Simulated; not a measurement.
## RbBr3: what symmetry allows forces and stress to be

```xyz
4
Lattice="-2.2137 2.2709 6.6517 2.2137 -2.2709 6.6517 2.1259 2.1831 -6.6517" Properties=species:S:1:pos:R:3 pbc="T T T"
Rb    0.0000    0.0000    0.0000
Br   -0.0439    2.2270    3.4136
Br    2.1698   -0.0439    3.2382
Br    0.0000    0.0000    6.6517
```

Method: DFT PBE, scalar-relativistic, plane waves, PAW.

Cutoff 420 eV; k points 12×12×12 on the computed 4-atom cell (Γ-centred); Gaussian smearing, width 0.10 eV; no spin polarisation.

This distorted cell has space group C2/m, with 4 operations.

Q: Without a calculation: in which directions can each atom feel a force?

A: A force must be left unchanged by every operation that keeps its atom in place, so it lies in the space that those operations leave fixed. Atoms that the group maps onto each other feel forces of one size.
```json
{"atom": "Rb1", "site symmetry": "2/m", "operations at the site": "4", "equivalent to atom": "1", "allowed force (Cartesian)": "none"}
{"atom": "Br2", "site symmetry": "2", "operations at the site": "2", "equivalent to atom": "2", "allowed force (Cartesian)": "along (0.00, 0.00, 1.00)"}
{"atom": "Br3", "site symmetry": "2", "operations at the site": "2", "equivalent to atom": "2", "allowed force (Cartesian)": "along (0.00, 0.00, 1.00)"}
{"atom": "Br4", "site symmetry": "2/m", "operations at the site": "4", "equivalent to atom": "4", "allowed force (Cartesian)": "none"}
```

That leaves 1 independent force component of 12. A relaxation in this cell that keeps the symmetry moves the atoms in these directions alone.

Q: And the stress tensor?

A: It must be invariant under the point group, which leaves 4 independent components: yz, xz vanish.

Q: Do the computed values obey this?

A: Yes. Forces (eV/Å):
```
Rb1  0.000  0.000  0.000
Br2  0.000  0.000 -0.198
Br3  0.000  0.000  0.198
Br4  0.000  0.000  0.000
```

Stress (GPa, compression positive, xx yy zz yz xz xy): 2.28 2.10 1.24 0.00 0.00 0.22. The program imposes the same operations on density, forces and stress, so this confirms the analysis and is no independent test of the calculation.

Spin polarisation was left out, and a magnetic state may lie lower.

The PBE single point behind this (4 atoms in its input) took 45 s of wall time on one thread (processor not recorded). The program was a development build.
